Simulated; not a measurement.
## W: energy along a strain

W, Im-3m, a = 3.195 Å (as given, not relaxed at this level: -3.1 GPa). The program: PBE, PAW, 420 eV, Γ-centred 20×20×20 mesh on 1 atom, Gaussian smearing 0.15 eV; no spin polarisation. Cell vectors (Å): -1.597 1.597 1.597; 1.597 -1.597 1.597; 1.597 1.597 -1.597. The cell is strained by x per cent times the pattern (1 -1 0 0 0 0) in the order xx yy zz yz xz xy (engineering shears), with fractional coordinates held. y is the free energy over the start, V0 = 16.301 Å³/atom. Symmetry makes y even in x. Points with a strain past 8.5 % were computed too (2) and aren't used here.

| x (%) | y (meV/atom) |
| --- | --- |
| -5.00 | 78.49 |
| 0.00 | 0.00 |
| 1.25 | 5.23 |
| 2.50 | 20.61 |
| 3.75 | ? |
| 6.25 | 119.11 |
| 7.50 | 166.69 |

Q: Fit y = c2 x² + c4 x⁴ to the other rows, get the stiffness along the pattern, and predict the missing energy.

A: Least squares on the rows shown. y = 3.2748 x² − 0.0055750 x⁴. The clamped-ion stiffness p·C·p = 2 × 32.75 eV × 160.2 / 16.301 Å³ = 644 GPa (second derivative at the start, which stands under stress). At x = 3.75 the fit asked for gives 44.95 meV/atom. The run gave 45.38 meV/atom, so the fit is 0.43 meV/atom too low, within twice the rms miss on the fitted rows (0.23 meV/atom).

Spin–orbit coupling is left out, which can shift energies with elements as heavy as these.

Cost: 9 runs of about 1.3 core-minutes in all, on Arm Neoverse V2 (shared hosts).